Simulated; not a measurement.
**Si2Mo: the effect of functional**

Crystal: Si2Mo.

```
Mo Si
1.0
    -1.63138    1.63138    4.00759
     1.63138   -1.63138    4.00759
     1.63138    1.63138   -4.00759
Mo Si
1 2
Direct
  0.00000 0.00000 0.00000
  0.66700 0.66700 0.00000
  0.33300 0.33300 0.00000
```

The cell isn't the ideal one: volume scaled by 1.06.

Alike in all runs:

```yaml
Program: an electronic-structure code
Task: single point
Potentials_or_basis: all-electron LAPW, scalar-relativistic
Cutoff: 195 eV (chosen from the basis error)
Basis_error_allowed: 0.002 eV/atom
k_mesh: 12 × 12 × 12
Occupations: fermi-dirac, width 0.05 eV
Spin: no spin polarisation
```

| functional | pressure (GPa) | largest force (eV/Å) |
| --- | --- | --- |
| LDA | -16.3 | 0.46 |
| PBEsol | -13.4 | 0.41 |
| r2SCAN | ? | ? |

What does the run with functional r2SCAN give?

Pressure -12.5 GPa; largest force 0.45 eV/Å.

Wall-clock times with 3 atoms in the input: PBEsol single point, 18 s; LDA single point, 18 s; r2SCAN single point, 23 s. They ran on 2 threads of Arm Neoverse V2. The times give a sense of scale, and aren't a controlled comparison. The hosts were shared, and the program was a development build.
